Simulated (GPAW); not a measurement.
# InTe in GPAW: convergence with density grid spacing (A)

Crystal: InTe.

```
CELL_PARAMETERS angstrom
0.00000 3.08000 3.08000
3.08000 0.00000 3.08000
3.08000 3.08000 0.00000
ATOMIC_POSITIONS crystal
Te 0.50000 0.50000 0.50000
In 0.00000 0.00000 0.00000
```

| Item | Value |
| --- | --- |
| Program | GPAW 26.7.0 |
| Task | convergence study |
| Functional | PBEsol |
| Potentials or basis | PAW data sets generated in the run's folder for this functional |
| Cutoff | 600 eV |
| Basis | pw |
| Grid spacing | 0.24 Å |
| k mesh | 8 × 8 × 8 |
| Occupations | fermi-dirac, width 0.05 eV |
| Spin | no spin polarisation |

These are the settings of the first run; the series varies density grid spacing (A), with any setting tied to it.

Hardware: 1 thread of Arm Neoverse V1 (shared host).

```
density grid spacing (A)  energy less the tightest run, at zero smearing (meV/atom)  SCF cycles  CPU time (s)  peak memory (GiB)
                    0.24                                                      -0.54           9            16               0.16
                     0.2                                                      -0.17           9            22               0.17
                    0.17                                                      -0.10           9            27               0.17
                    0.15                                                      -0.07           9            33               0.18
                    0.13                                                      -0.03           9            48                0.2
                    0.11                                                      -0.01           9            59               0.23
                    0.09                                                       0.00           9           120               0.31
```

Against the tightest run, the energy stays within 1 meV/atom from 0.24 on. The tightest run that finished is the yardstick and may itself not be fully converged.

The run has no spin-orbit coupling, so splittings on Te are missing.
